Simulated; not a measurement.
ZnPt:

```
CELL_PARAMETERS angstrom
2.86400 0.00000 0.00000
0.00000 2.86400 0.00000
0.00000 0.00000 3.51000
ATOMIC_POSITIONS crystal
Pt 0.00000 0.00000 0.00000
Zn 0.50000 0.50000 0.50000
```

Base run:

| Property | Result |
| --- | --- |
| Program | unnamed code |
| Functional | r2SCAN |
| Potentials or basis | built-in PAW |
| Cutoff | 500 eV (not typed: the program's choice for these potentials) |
| k mesh | 9 × 9 × 8 |
| Occupations | fermi-dirac, width 0.05 eV |
| Spin | no spin polarisation |

Its results: band gap on the k mesh none (metal or under the smearing width); pressure -3.2 GPa.

Task: After a change of settings the same cell gave: band gap on the k mesh none (metal or under the smearing width); pressure -5.8 GPa. Which change was it?
A. functional from r2SCAN to RPBE; cutoff from 500 eV (not typed: the program's choice for these potentials) to 420 eV (not typed: the program's choice for these potentials)
B. functional from r2SCAN to BLYP; cutoff from 500 eV (not typed: the program's choice for these potentials) to 420 eV (not typed: the program's choice for these potentials)
C. functional from r2SCAN to PBEsol; cutoff from 500 eV (not typed: the program's choice for these potentials) to 420 eV (not typed: the program's choice for these potentials)
D. functional from r2SCAN to revPBE; cutoff from 500 eV (not typed: the program's choice for these potentials) to 420 eV (not typed: the program's choice for these potentials)

Result: C.

Caveats: spin-orbit coupling is left out, which moves the levels of the heavy elements; the PAW data sets come from PBE, with cores solved anew for the run's functional, which leaves a small shift of forces and pressure.

Runs at the PBE level aren't shown here.

Time and hardware: 6 timed runs behind this (inputs of 2 atoms) took 1.9 to 6.3 s of wall time each (median 2.2 s), on 2 threads of Arm Neoverse V1 or Arm Neoverse V2. Among them: revPBE band structure, 1.9 s; RPBE band structure, 2 s; PBEsol band structure, 2.4 s; BLYP band structure, 3 s; r2SCAN band structure, 6.3 s. The times give a sense of scale, and aren't a controlled comparison. The hosts were shared, and the program was a development build.
